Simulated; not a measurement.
**TaSe₂: computed properties**

The calculation used an electronic-structure code, DFT PBE+D3(BJ), scalar-relativistic, plane waves, PAW.

Plane waves to 420 eV, a k mesh through Γ of 12×12×2 on the computed 12-atom cell and Gaussian smearing (0.10 eV); no spin polarisation.

The structure is relaxed at this level of theory with its symmetry kept.

```
Ta Se
1.0
     3.43172    0.00000    0.00000
    -1.71586    2.97195    0.00000
     0.00000    0.00000   24.55619
Ta Se
4 8
Direct
  0.00000 0.00000 0.25000
  0.00000 0.00000 0.75000
  0.00000 0.00000 0.00000
  0.00000 0.00000 0.50000
  0.66667 0.33333 0.18189
  0.33333 0.66667 0.68189
  0.66667 0.33333 0.31811
  0.33333 0.66667 0.81811
  0.33333 0.66667 0.06812
  0.66667 0.33333 0.56812
  0.33333 0.66667 0.43188
  0.66667 0.33333 0.93188
```

- Space group: P6_3/mmc (No. 194)
- Volume per atom: 20.87 Å³
- Kohn–Sham band gap: none (metal)
- Density of states at the Fermi level: 6.70 states/eV per cell
- Löwdin character within 0.5 eV of the Fermi level: Ta 5d 68 %, Se 4p 27 %

Spin-orbit coupling is left out, which matters for the bands of heavy elements.

Cost: 1 run of about 4.8 core-minutes, on Arm Neoverse V2 (shared hosts).